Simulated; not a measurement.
**NaFeO2: the effect of functional**

NaFeO2:

```
CELL_PARAMETERS angstrom
1.50900 0.87122 5.33705
-1.50900 0.87122 5.33705
0.00000 -1.74245 5.33705
ATOMIC_POSITIONS crystal
Fe 0.50000 0.50000 0.50000
Na 0.00000 0.00000 0.00000
O 0.23486 0.23486 0.23486
O 0.76514 0.76514 0.76514
```

The cell is a database's computed one.

Alike in all runs:

| Item | Value |
| --- | --- |
| Program | unnamed code |
| Task | band structure |
| Potentials or basis | built-in PAW |
| k mesh | 7 × 7 × 7 |
| Occupations | fermi-dirac, width 0.05 eV |
| Spin | collinear spin, ferromagnetic start |
| Starting moments | [3.0, 0.0, 0.0, 0.0] μB |

```tsv
functional	cutoff	pressure (GPa)	moment (μB)
LDA	420 eV (not typed: the program's choice for these potentials)	-9.3	4.29
PBE	420 eV (not typed: the program's choice for these potentials)	5.0	4.81
PBEsol	420 eV (not typed: the program's choice for these potentials)	-1.0	4.73
RPBE	420 eV (not typed: the program's choice for these potentials)	?	?
revPBE	420 eV (not typed: the program's choice for these potentials)	9.1	4.89
BLYP	420 eV (not typed: the program's choice for these potentials)	-9.4	1.00
r2SCAN	500 eV (not typed: the program's choice for these potentials)	0.3	5.00
```

Question: What does the run with functional RPBE give?

Answer: Pressure 10.3 GPa; moment 4.91 μB.

Caveats: a cell with one magnetic atom can't hold antiferromagnetic order, which such compounds often take; the PAW data sets come from PBE, with cores solved anew for the run's functional, which leaves a small shift of forces and pressure (some runs); the magnetic or orbital state may not be the lowest (some runs).

Wall times with 4 atoms in the input: RPBE band structure, 6.8 s; PBEsol band structure, 6.8 s; PBE band structure, 7.2 s; revPBE band structure, 8.9 s; LDA band structure, 14 s; r2SCAN band structure, 17 s; BLYP band structure, 26 s. They ran on 2 threads of Arm Neoverse V2. Launch command: `dft run input.yaml --threads 2 --pin off --max-ram 5632MiB --backend cpu --events-out ev --progress --plain --runs-dir out`. This isn't a like-for-like benchmark. The hosts were shared, and the program was a development build.
